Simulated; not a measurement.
The system is Ti3In.

```
In Ti
1.0
    -2.04427    2.04427    4.36737
     2.04427   -2.04427    4.36737
     2.04427    2.04427   -4.36737
In Ti
1 3
Direct
  0.00000 0.00000 0.00000
  0.50000 0.50000 0.00000
  0.25000 0.75000 0.50000
  0.75000 0.25000 0.50000
```

The cell comes from a database or a generator and needn't be the stable form of this composition.

* Program: an electronic-structure code
* Task: relaxation of cell and atoms
* Functional: PBEsol
* Potentials or basis: built-in PAW earlier set
* Cutoff: 740 eV (not typed: the program's choice for these potentials)
* k mesh: 9 × 9 × 9
* Occupations: fermi-dirac, width 0.05 eV
* Spin: no spin polarisation

At the start: volume 18.25 Å³/atom.

Q: How do energy, volume and symmetry change on relaxing?

A: It ends after 5 steps and the volume is 17.46 Å³/atom (-4.3 %); space group I4/mmm (No. 139, to 0.05 Å).

The path:
| step | energy change (eV) | largest force (eV/Å) | volume (Å³) |
| --- | --- | --- | --- |
| 1 | 0.0000 | 0.0000 | 73.01 |
| 2 | -0.0486 | 0.0000 | 70.15 |
| 3 | -0.0491 | 0.0000 | 69.83 |
| 4 | -0.0491 | 0.0000 | 69.86 |
| 5 | -0.0491 | 0.0000 | 69.86 |

Final structure:
```
CELL_PARAMETERS angstrom
-2.01128 2.01128 4.31716
2.01128 -2.01128 4.31716
2.01128 2.01128 -4.31716
ATOMIC_POSITIONS crystal
In 0.00000 0.00000 0.00000
Ti 0.50000 0.50000 0.00000
Ti 0.25000 0.75000 0.50000
Ti 0.75000 0.25000 0.50000
```

Caveat: the plane-wave basis is chosen anew once the cell has moved, so the energies of steps on either side of that aren't comparable; the PAW data sets come from PBE, with cores solved anew for the run's functional, which leaves a small shift of forces and pressure.

Timing: the PBEsol cell relaxation behind this (4 atoms in its input) took 78 s of wall time on 2 threads of Arm Neoverse V1, with a peak memory of 0.67 GiB. Launch command: `dft run input.yaml --threads 2 --pin off --max-ram 5632MiB --backend cpu --events-out ev --progress --plain --runs-dir out`. The host was shared with other jobs. The program was a development build.
